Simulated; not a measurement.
# Strain and the gap of MgTe (F-43m)

MgTe (F-43m) from a database structure, relaxed with r2SCAN in a PAW code. It is cubic, F-43m (No. 216); a = 6.466 Å in the conventional setting, 33.80 Å³ an atom. Around Mg lie 4 Te at 2.80 Å; around Te lie 4 Mg at 2.80 Å.

The axes x, y and z are those of this cell:
```yaml
crystal:
  lattice:
    - [0.00000, 3.23312, 3.23312]
    - [3.23312, 0.00000, 3.23312]
    - [3.23312, 3.23312, 0.00000]
  atoms:
    - { symbol: Mg, position: [0.00000, 0.00000, 0.00000] }
    - { symbol: Te, position: [0.75000, 0.75000, 0.75000] }
```

Unstrained: With PBE the gap is 2.416 eV and direct, at Γ. The r2SCAN gap is direct at Γ: 3.104 eV. HSE06 gives a direct gap of 3.267 eV at Γ. Meshes: PBE 8×8×8, r2SCAN 8×8×8, HSE06 6×6×6. Strains are changes of length per length. After each strain the atoms were relaxed again with r2SCAN within the symmetry that the strain leaves, so tilts or polar shifts that break it weren't tested; points keep the names that they have in the unstrained zone. No spin polarisation and no zero-point or thermal motion.

Changes of the least gap in eV (an overlap counts as a negative gap):

| strain | volume change (%) | space group | PBE | r2SCAN | HSE06 | energy rise, r2SCAN (meV/atom) |
| --- | --- | --- | --- | --- | --- | --- |
| uniaxial -3.68 % along x | -3.7 | I-4m2 | +0.096 | -0.060 | +0.107 | 6.9 |
| isotropic -4.18 % on every length | -12.0 | F-43m | +0.231 | -0.066 | +0.096 | 70.5 |

Uniaxial -3.68 % along x, other directions held. r2SCAN: the gap goes from 3.104 to 3.044 eV (-0.060 eV); it turns from direct (Γ) to indirect (Γ → X [(0, -1/2, -1/2)]). HSE06: the gap goes from 3.267 to 3.374 eV (+0.107 eV); with r2SCAN the top three valence levels at Γ, degenerate before, become 1+2 from the top over 102 meV. Stress change with r2SCAN, compression positive: xx +1.82, yy +1.32, zz +1.32 GPa.

Isotropic -4.18 % on every length. HSE06: the gap goes from 3.267 to 3.363 eV (+0.096 eV); it turns from direct (Γ) to indirect (Γ → X). Stress change with r2SCAN, compression positive: xx +6.23, yy +6.23, zz +6.23 GPa.

Spin-orbit coupling is left out, which matters wherever the heavy atoms make up the band edges.

The meshes of the hybrids are coarse, so their gaps aren't converged to the digits shown.

The splittings at Γ are without spin-orbit coupling, which regroups them where it is of like size or larger.

Wall times with 2 atoms in the input: PBE single point (3 runs), 1.1 to 2.5 s each; r2SCAN single point (3 runs), 2.4 to 5.7 s each; HSE06 single point (3 runs), 27 to 45 s each. They ran on 4 threads of Arm Neoverse V1 or Arm Neoverse V2. Launch command: `dft run input.yaml --threads 4 --pin off --max-ram 5529MiB --backend cpu --events-out ev --progress --plain --runs-dir out`. The times give a sense of scale, and aren't a controlled comparison. The hosts were shared, so the times are rough. The program was a development build.
